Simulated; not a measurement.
Below is the output of a Python script on the program through its Python package that makes a comparison of functionals at one structure of InGaP2, space group R3m. Write a script that gives it. Settings (first run): LDA, PAW, cutoff 503 eV, 6×6×6 k-points, fixed occupations. The script varies functional: lda, pbesol, r2scan.

```yaml
crystal:
  lattice:
    - [2.02737, 1.17050, 6.63434]
    - [-2.02737, 1.17050, 6.63434]
    - [0.00000, -2.34101, 6.63434]
  atoms:
    - { symbol: In, position: [0.50025, 0.50025, 0.50025] }
    - { symbol: Ga, position: [0.00022, 0.00022, 0.00022] }
    - { symbol: P, position: [0.11958, 0.11958, 0.11958] }
    - { symbol: P, position: [0.62996, 0.62996, 0.62996] }
```

Output of `python xc_ingap2.py`:
```text
functional,F/atom (eV),iterations,gap by band count (eV),k-points
lda,-2654.26821,9,0.35981,32
pbesol,-2687.43419,9,0.47844,32
r2scan,-2730.50736,9,0.94557,32
```

One script that gives this output:

Script `xc_ingap2.py`:
```python
import csv

import dft as az
from ase import Atoms

atoms = Atoms(
    ['In', 'Ga', 'P', 'P'],
    scaled_positions=[
        (0.500247, 0.500247, 0.500247),
        (0.000219, 0.000219, 0.000219),
        (0.119575, 0.119575, 0.119575),
        (0.629958, 0.629958, 0.629958),
    ],
    cell=[
        (2.027372, 1.170504, 6.634343),
        (-2.027372, 1.170504, 6.634343),
        (0.0, -2.341007, 6.634343),
    ],
    pbc=True,
)
xtal = az.Crystal.from_ase(atoms)

model = (
    xtal.calculation()
    .basis(37 * az.Ry)
    .kpoints(6, 6, 6, center='gamma')
    .occupations('Fixed')
    .scf(tolerance=1e-09)
    .band_table()
)

rows = []
for value in ['lda', 'pbesol', 'r2scan']:
    rep = model.functional(value).run(threads=1, backend='cpu').report
    rows.append((value, rep['free_energy_ev'] / len(rep['lattice']['sites']), rep['n_iterations'], rep['gap_by_band_count_ev'], rep['n_kpoints']))

with open('xc.csv', 'w', newline='') as handle:
    writer = csv.writer(handle)
    writer.writerow(['functional', 'F/atom (eV)', 'iterations', 'gap by band count (eV)', 'k-points'])
    writer.writerows([round(v, 5) if isinstance(v, float) else v for v in row] for row in rows)
print(open('xc.csv').read())
```

Semilocal gaps usually lie well under measured ones. The structure comes from a database of computed cells and needn't be a stable or known phase. Gaps and levels are Kohn-Sham values on a finite set of k-points, without spin-orbit coupling. Total energies of different functionals can't be compared; pressures, moments and gaps at this one structure can. Timing: 41 s on 1 thread of Arm Neoverse V1, on a shared host, peak memory 0.58 GiB.
